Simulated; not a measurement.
The cell is LaO₂H (P2_1/m) from a database structure; cell and atoms were relaxed with r2SCAN. The symmetry is P2_1/m (No. 11, monoclinic); a = 4.448 Å, b = 3.943 Å, c = 6.425 Å, β = 107.3° in the conventional setting, 13.44 Å³ an atom. La has 7 O at 2.40–2.63 Å; H has 1 O at 0.96 Å; O has 4 La at 2.40–2.43 Å; O has 1 H at 0.96 Å and 3 La at 2.55–2.63 Å.

```cif
data_structure
_symmetry_space_group_name_H-M 'P2_1/m'
_symmetry_Int_Tables_number 11
_cell_length_a 4.4475
_cell_length_b 3.9425
_cell_length_c 6.4247
_cell_angle_alpha 90.000
_cell_angle_beta 107.319
_cell_angle_gamma 90.000
_cell_volume 107.55
loop_
_atom_site_label
_atom_site_type_symbol
_atom_site_symmetry_multiplicity
_atom_site_Wyckoff_symbol
_atom_site_fract_x
_atom_site_fract_y
_atom_site_fract_z
_atom_site_occupancy
La1 La 2 e 0.33016 0.75000 0.69285 1
H1 H 2 e 0.02175 0.25000 0.93068 1
O1 O 2 e 0.24033 0.25000 0.46230 1
O2 O 2 e 0.24192 0.25000 0.94008 1
```

The questions ask for values computed with a PAW code on this geometry. Calculated for a static, non-magnetic cell.

Question: Is there a gap with PBE, and of what kind?

Answer: The PBE gap is indirect, 3.94 eV (B to Γ), below the direct gap of 4.15 eV at Γ.

Question: What does PBE+SOC give for the gap (6×6×4 mesh)?

Answer: With PBE+SOC the valence top lies at B and the conduction bottom at Γ, 3.94 eV higher; the smallest vertical gap, at Γ, is 4.14 eV. The gap differs by 0.00 eV from PBE's.

Question: How does the gap change from PBE to r2SCAN (6×6×4)?

Answer: With r2SCAN the valence top lies at B and the conduction bottom at Γ, 4.40 eV higher; the smallest vertical gap, at Γ, is 4.61 eV. The gap differs by +0.46 eV from PBE's.

Only the levels marked +SOC include spin-orbit coupling.

Run but not listed, since they were read on a mesh alone, on too coarse a mesh, or into states of the vacuum: HSE06, PBE0.

Cost: 5 timed runs behind this (inputs of 8 atoms) took 9.7 to 98 s of wall time each (median 56 s), on 4 threads of Arm Neoverse N1. Among them: PBE band structure, 9.7 s; r2SCAN single point, 19 s; PBE relaxation, 56 s; r2SCAN relaxation, 98 s. Launch command: `dft run input.yaml --threads 4 --pin off --max-ram 5529MiB --backend cpu --events-out ev --progress --plain --runs-dir out`. This isn't a like-for-like benchmark. The hosts were shared with other jobs. The program was a development build.
